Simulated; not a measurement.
# TiNi (P4/mmm): a series of runs

Runs on TiNi. Level: PBEsol. Tasks: phonons, elastic constants.

Everything below comes from runs of the program. Logs are shortened: lines on timing, memory, paths and dates and some standing lists are left out, and cuts for length are marked.

## 1. The structure

It takes space group P4/mmm (No. 123, tetragonal). Conventional cell: a = 2.736 Å, b = 2.736 Å, c = 3.581 Å, α = 90.00°, β = 90.00°, γ = 90.00°. Ni (site symmetry 4/mmm) is surrounded by 8 Ti at 2.64 Å and 4 Ni at 2.74 Å. Ti (site symmetry 4/mmm) has 8 Ni at 2.64 Å and 4 Ti at 2.74 Å as nearest neighbours.

The cell comes from a database or a generator and needn't be the stable form of this composition.

## 2. Phonons, PBEsol, collinear spin, ferromagnetic start

input.yaml reads:

```yaml
crystal:
  lattice:
    - [2.735803, 0.0, 0.0]
    - [0.0, 2.735803, 0.0]
    - [0.0, 0.0, 3.58141]
  atoms:
    - { symbol: Ni, position: [0.0, 0.0, 0.0], spin: 1.0 }
    - { symbol: Ti, position: [0.5, 0.5, 0.5], spin: 1.0 }
hamiltonian:
  xc: pbesol
  pseudopotentials: { kind: paw }
magnetization:
  spin_polarized: true
kpoints:
  mp_grid: { grid: [8, 8, 6] }
scf:
  occupations: { method: fermi_dirac, width: 0.05 }
phonons:
  method: dfpt
  qmesh: [2, 2, 2]
  temperatures: { t_max: 1000, t_step: 100 }
  qpath:
    path:
      - [[0.0, 0.0, 0.0], [0.0, 0.5, 0.0], [0.5, 0.5, 0.0], [0.0, 0.0, 0.0], [0.0, 0.0, 0.5], [0.0, 0.5, 0.5], [0.5, 0.5, 0.5], [0.0, 0.0, 0.5]]
      - [[0.0, 0.5, 0.0], [0.0, 0.5, 0.5]]
      - [[0.5, 0.5, 0.0], [0.5, 0.5, 0.5]]
    npoints: 8
```

Potentials or basis: built-in PAW.

On the command line:

```
$ dft run input.yaml --threads 2 --pin off --max-ram 5632MiB --backend cpu --events-out ev --progress --plain --runs-dir out
```

Output:

```text
Warning: RAYON_NUM_THREADS=2 ignored (pool sized by the plan → 2); use --threads N
Engine: dft, aarch64-unknown-linux-gnu
Pseudopotentials: kind: paw
Pseudopotential: Ni, paw, valence charge 18, recommended cutoff 420 eV (normal), Ni.paw
Pseudopotential: Ti, paw, valence charge 12, recommended cutoff 420 eV (normal), Ti.paw
Functional definition: PBEsol
  exchange = pbesol_x
  correlation = pbesol_c
Crystal: 2 atoms, lattice volume = 26.805 Å³
Basis set: ecut = 420 eV, 535 PW (Γ), exchange–correlation on 40×40×48 points (8 copies of the dense FFT grid, shifted against one another)
Bands: 20, of which v1, the nominal top of the filled ones, is band 15 counted from 1 (14 counted from 0)
Symmetry: 16 space group operations
Space group: P4/mmm (ITA 123), of the structure as read, at distance tolerance 3.0e-5 Å
Magnetic group: BNS 123.339 (UNI 999), of the structure as read, at distance tolerance 3.0e-5 Å
k-points: 60 of 384
Non-local potential: Ni, projectors of the file, l = 0: 3, l = 1: 2, l = 2: 3, l = 3: 1
Non-local potential: Ti, projectors of the file, l = 0: 3, l = 1: 2, l = 2: 3, l = 3: 1
PAW form: soft (Blöchl's): semilocal exchange-correlation on the pseudo side does not see the compensation charge
PAW frozen core: Ni, regenerated for the run's functional, and the local potential with it (the file was generated under x = pbe(κ = 0.804, μ = 0.2195149727645171), c = pbe(β = 0.06672455060314922))
PAW frozen core: Ti, regenerated for the run's functional, and the local potential with it (the file was generated under x = pbe(κ = 0.804, μ = 0.2195149727645171), c = pbe(β = 0.06672455060314922))
PAW one-centre angular grid: Ni, 590 points (default); XC on 64 Gauss nodes
PAW one-centre angular grid: Ti, 590 points (default); XC on 64 Gauss nodes
Initial density: superposition of atomic densities (chi_scale 0.1, normalization cell)
Starting moments: Σ|m| = 2 μB on 2 of 2 sites
Initial wavefunctions: pseudopotential atomic-orbital guess
Functional: x = pbesol(κ = 0.804, μ = 0.12345679012345678), c = pbesol(β = 0.046)
SCF 1 converged in 14 iterations: F = -8279.557860 eV  dr2 = 6.47e-9
Bands: 19, of which v1, the nominal top of the filled ones, is band 15 counted from 1 (14 counted from 0)
Initial density: read from a saved state, or passed on in memory by an earlier SCF of this step, an earlier step, the calling program or the single point that the run made first
Stability of the state it starts from, as read at its close in the collinear treatment: not read negative (Ritz values of 1 − χ₀K, real part plus size of imaginary part, from 0.36 to 0.38, by its mixing steps under the symmetry group of the SCF that read it); its run was given moments
iter 1 solved again at ethr=1.54e-9 eV; its pass at ethr=3.10e-3 eV (dr2=4.63e-7 eV) is discarded
SCF iter   1: F=—  HF=-8279.557860 eV  |F-HF|=—  |Δ(HF+E_count)|=         —  Δρ=2.05e-6 (↑2.05e-6 ↓2.05e-6)  dr2=6.62e-9  dr2_m=0.00e0  M=0.000 μB ∫|m|=0.000 μB  β_m=0.30  ethr=1.54e-9  ⟨swp⟩=3.8  Hψ=8151  notcnv=0
preconditioner: auto → none  [metal: Δε(μ)=0.011 eV  Ē_g=4.151 eV  σ=0.050 eV  W_gap=0.05  n_scr=6 (ndim 8)  ℏωp=26.8 eV  f_vac=0.000  D(μ)=2.55/eV (n_scr^D=28)]
SCF iter   2: F=—  HF=-8279.557860 eV  |F-HF|=—  |Δ(HF+E_count)|=   4.85e-9  Δρ=9.16e-6 (↑9.16e-6 ↓9.16e-6)  dr2=8.10e-8  dr2_m=0.00e0  M=0.000 μB ∫|m|=0.000 μB  β_m=0.30  ethr=2.21e-11  ⟨swp⟩=2.0  Hψ=1791  notcnv=0
SCF iter   3: F=—  HF=-8279.557860 eV  |F-HF|=—  |Δ(HF+E_count)|=   4.75e-9  Δρ=7.00e-7 (↑7.00e-7 ↓7.00e-7)  dr2=5.60e-10  dr2_m=0.00e0  M=0.000 μB ∫|m|=0.000 μB  β_m=0.28  ethr=2.21e-11  ⟨swp⟩=2.0  Hψ=1547  notcnv=0
SCF iter   4: F=-8279.557860 eV  HF=-8279.557860 eV  |F-HF|=1.82e-12  |Δ(HF+E_count)|=  3.27e-11  Δρ=1.07e-7 (↑1.07e-7 ↓1.07e-7)  dr2=3.60e-12  dr2_m=0.00e0  M=0.000 μB ∫|m|=0.000 μB  ethr=1.00e-12  ⟨swp⟩=4.2  Hψ=4878  notcnv=0
SCF 2 converged in 4 iterations: F = -8279.557860 eV  dr2 = 3.60e-12
iter 1 solved again at ethr=1.28e-9 eV; its pass at ethr=3.10e-3 eV (dr2=3.83e-7 eV) is discarded
SCF iter   1: F=—  HF=-8279.557860 eV  |F-HF|=—  |Δ(HF+E_count)|=         —  Δρ=8.84e-8 (↑8.84e-8 ↓8.84e-8)  dr2=3.07e-12  dr2_m=0.00e0  M=0.000 μB ∫|m|=0.000 μB  β_m=0.30  ethr=1.28e-9  ⟨swp⟩=4.0  Hψ=8353  notcnv=0
SCF iter   2: F=—  HF=-8279.557860 eV  |F-HF|=—  |Δ(HF+E_count)|=  5.33e-10  Δρ=2.56e-7 (↑2.56e-7 ↓2.56e-7)  dr2=4.71e-11  dr2_m=0.00e0  M=0.000 μB ∫|m|=0.000 μB  β_m=0.30  ethr=1.00e-12  ⟨swp⟩=5.8  Hψ=4522  notcnv=0
SCF iter   3: F=—  HF=-8279.557860 eV  |F-HF|=—  |Δ(HF+E_count)|=  2.40e-10  Δρ=2.41e-7 (↑2.41e-7 ↓2.41e-7)  dr2=6.80e-11  dr2_m=0.00e0  M=0.000 μB ∫|m|=0.000 μB  β_m=0.21  ethr=1.00e-12  ⟨swp⟩=1.0  Hψ=1142  notcnv=0
SCF iter   4: F=-8279.557860 eV  HF=-8279.557860 eV  |F-HF|=0.00e0  |Δ(HF+E_count)|=  5.46e-12  Δρ=5.85e-8 (↑5.85e-8 ↓5.85e-8)  dr2=3.26e-12  dr2_m=0.00e0  M=0.000 μB ∫|m|=0.000 μB  ethr=1.00e-12  ⟨swp⟩=1.1  Hψ=2523  notcnv=0
SCF 3 converged in 4 iterations: F = -8279.557860 eV  dr2 = 3.26e-12
phonons: the bands overlap, so this run is a metal and interpolates without the dipole-dipole term. If the crystal is really an insulator or semiconductor, its LO-TO splitting is missing
NSCF: frozen V_eff on 60 k-points
NSCF: frozen V_eff on 100 k-points
DFPT response loops at q = (0, 0, 0) (fractional): preconditioner auto → Kerker (q_TF=auto, 2.780 Å⁻¹) (partly filled bands, converged f_vac=0.000); β = 1.00, the filter's whole step (`scf.mixing.beta` (0.30) is not read by the response loops under this deck's `scf.mixing.preconditioner`; to damp them name `kerker` or `kerker_dos`, under which they read `scf.mixing.beta`, and type it under 1.00, their step now; both keys bind the ground state too); Broyden in place of MSR1
NSCF: frozen V_eff on 200 k-points
DFPT response loops at q = (0, 0, -0.5) (fractional): mixed as the last ones told, above
NSCF: frozen V_eff on 200 k-points
DFPT response loops at q = (0, -0.5, 0) (fractional): mixed as the last ones told, above
NSCF: frozen V_eff on 200 k-points
DFPT response loops at q = (0, -0.5, -0.5) (fractional): mixed as the last ones told, above
NSCF: frozen V_eff on 200 k-points
DFPT response loops at q = (-0.5, -0.5, 0) (fractional): mixed as the last ones told, above
NSCF: frozen V_eff on 200 k-points
DFPT response loops at q = (-0.5, -0.5, -0.5) (fractional): mixed as the last ones told, above
SCF converged after 4 iterations
Magnetization: 0.0000 μB (15.0000 up, 15.0000 down)
Absolute magnetization: 0.0000 μB (∫|ρ↑−ρ↓|)
Spin contamination: 0.0000 ħ² per cell (⟨S²⟩ above its minimum at these occupations)
Per-site moments (μB) at R_I (Å): [(0.0, 1.0873842251019563), (0.0, 1.0873842251019563)]
Free energy (F): -8279.557860 eV
Harris-Foulkes:  -8279.557860 eV  (|F-HF|=1.82e-12)
Internal energy: -8279.536587 eV  (E = F + TS)
E sigma→0 (E₀):  -8279.547223 eV
Entropy (-TS):   -0.021273 eV (-10.636 meV/atom)
Fermi energy:    16.049030 eV
--- Per-component energies (eV) ---
  E_band       = -450.041978
  E_kinetic    = 556.531238
  E_local      = -4594.804086  (includes V_loc(G=0)·N_el)
  E_nonlocal   = 643.356430
  E_hartree    = 1934.466387
  E_xc         = -182.010378
  E_vxc        = -231.939739  (∫ρ·V_xc dr)
  E_paw        = -2616.251598  (= ΣΔE_a)
  E_vpaw       = -692.119295  (= ΣTr[D̂ρ^β])
  E_aug_tail   = 0.000619  (compensation charges beyond the density's cutoff)
  E_ewald      = -4021.161872
  E_core_change = 0.336673  (= ΣΔE_core)
  E_smearing   = -0.021273  (= −TS)
  E_closure    = -0.000000  (closes the sum)
  Σ components = -8279.557860   (vs F -8279.557860, Δ=0.00e0)
--- Band table (eV; the first three rows and the last of 120) ---
  k-point 0 ↑: bands = ["-87.0359", "-47.6285", "-47.5196", "-47.5196", "-40.5578", "-16.9283", "-16.5713", "-16.5713", "8.3793", "12.1217", "12.6435", "14.1937", "14.1937", "14.8626", "15.7510", "16.6871", "18.9685", "18.9685", "19.4215"]
  k-point 1 ↑: bands = ["-87.0359", "-47.6292", "-47.5196", "-47.5196", "-40.5563", "-16.9443", "-16.5711", "-16.5711", "8.7544", "12.2056", "12.7621", "14.2458", "14.2458", "14.8777", "15.5878", "16.2792", "18.7007", "18.7007", "18.9953"]
  k-point 2 ↑: bands = ["-87.0359", "-47.6304", "-47.5195", "-47.5195", "-40.5533", "-16.9761", "-16.5707", "-16.5707", "9.7896", "12.2156", "13.0498", "14.3626", "14.3626", "14.9082", "15.0792", "15.2113", "18.0773", "18.2011", "18.2011"]
  k-point 59 ↓: bands = ["-87.0299", "-47.6224", "-47.5561", "-47.5561", "-40.3883", "-17.1133", "-17.1133", "-16.8299", "13.0430", "13.4867", "13.5046", "13.5046", "14.5535", "14.5535", "14.5846", "15.3370", "18.7730", "20.3838", "23.0322"]
--- Phonons (Γ-DFPT): 4 representative perturbations + reference (Σ response iterations 12) ---
  ASR residual: 6.115e-4 → 0.000e0 eV/Å²; symmetrization residual: 5.244e-6 eV/Å²
  ASR residual per site (eV/Å²): 3.35e-4 6.12e-4
  Γ frequencies (cm⁻¹): 0.00 0.00 0.00 185.68 185.68 212.90
--- Phonons (arbitrary-q DFPT): 6 irreducible q on the 2×2×2 mesh ---
  q = [0.0000, 0.0000, 0.0000] (star 1, of the zone-centre solve; hermiticity 2.39e-6, symmetrization 1.20e-12): -0.00 0.00 0.00 185.68 185.68 212.90
  q = [0.0000, 0.0000, -0.5000] (star 1, 4 solved perturbations in 320 linear systems a pass and spin channel, the states on 100 of 384 k-point pairs; hermiticity 1.06e-11, symmetrization 4.96e-12): 119.18 119.18 154.15 161.54 161.54 226.34
  q = [0.0000, -0.5000, 0.0000] (star 2, 6 solved perturbations on 100 of 384 k-point pairs; hermiticity 7.57e-14, symmetrization 3.89e-14): 117.59 133.88 139.35 173.94 175.41 290.92
  q = [0.0000, -0.5000, -0.5000] (star 2, 6 solved perturbations on 100 of 384 k-point pairs; hermiticity 3.90e-7, symmetrization 9.32e-15): 81.72 113.30 131.19 143.90 216.49 286.24
  q = [-0.5000, -0.5000, 0.0000] (star 1, 4 solved perturbations in 320 linear systems a pass and spin channel, the states on 100 of 384 k-point pairs; hermiticity 6.21e-7, symmetrization 2.94e-13): 40.25 91.27 163.37 163.37 288.56 288.56
  q = [-0.5000, -0.5000, -0.5000] (star 1, 4 solved perturbations in 320 linear systems a pass and spin channel, the states on 100 of 384 k-point pairs; hermiticity 4.70e-14, symmetrization 5.14e-13): 113.40 168.08 168.56 168.56 305.94 305.94
  sum rule: each row above includes the acoustic sum rule's correction from the zone centre's row sums; it moved no ω² by more than (1.86 cm⁻¹)²
  mesh force constants: q→R imaginary residual 1.33e-17; ASR residual 6.115e-4 → 0.000e0 eV/Å²; symmetrization residual 7.105e-15 eV/Å²
  interpolated dispersion: 75 rows × 6 modes
  density of states and harmonic sums: on the 22×22×18 q-mesh, interpolated from the force constants of a 2×2×2 supercell (no non-analytic term)
  largest difference from the sums on the solved wave vectors: F 5.34e-2 eV, S 8.57e-5 and C_V 3.23e-5 eV/K
  zero-point energy: 0.063020 eV/cell   skipped modes (ω ≤ 0): 3   left out of the sums: 5.74e-5 of the cell's modes: C_V's classical limit lies that fraction below 3 k_B per atom; for a crystal, a wire or a layer, F and S can be off by more, and a phonons.interpolated_qmesh denser along its periods is the remedy for the sampling
```

Wall time 100 s (2 threads of Arm Neoverse V2, shared host); peak memory 0.69 GiB.

What came out:

* Free energy: -8279.5579 eV
* Band gap on the k mesh: none (metal or under the smearing width)
* Net moment: 0.00 μB per cell
* Absolute moment: 0.00 μB per cell
* Highest phonon frequency: 306 cm⁻¹

Phonon frequencies in cm⁻¹ (negative: imaginary):
```
                 q point              frequencies
   (0.000, 0.000, 0.000)        0 0 0 186 186 213
  (0.000, 0.000, -0.500)  119 119 154 162 162 226
  (0.000, -0.500, 0.000)  118 134 139 174 175 291
 (0.000, -0.500, -0.500)   82 113 131 144 216 286
 (-0.500, -0.500, 0.000)    40 91 163 163 289 289
(-0.500, -0.500, -0.500)  113 168 169 169 306 306
```

Caveat: the q mesh is small, so phonon branches between its points and thermal values are rough; the PAW data sets come from PBE, with cores solved anew for the run's functional, which leaves a small shift of forces and pressure.

(Continued in part 2 of 2.)
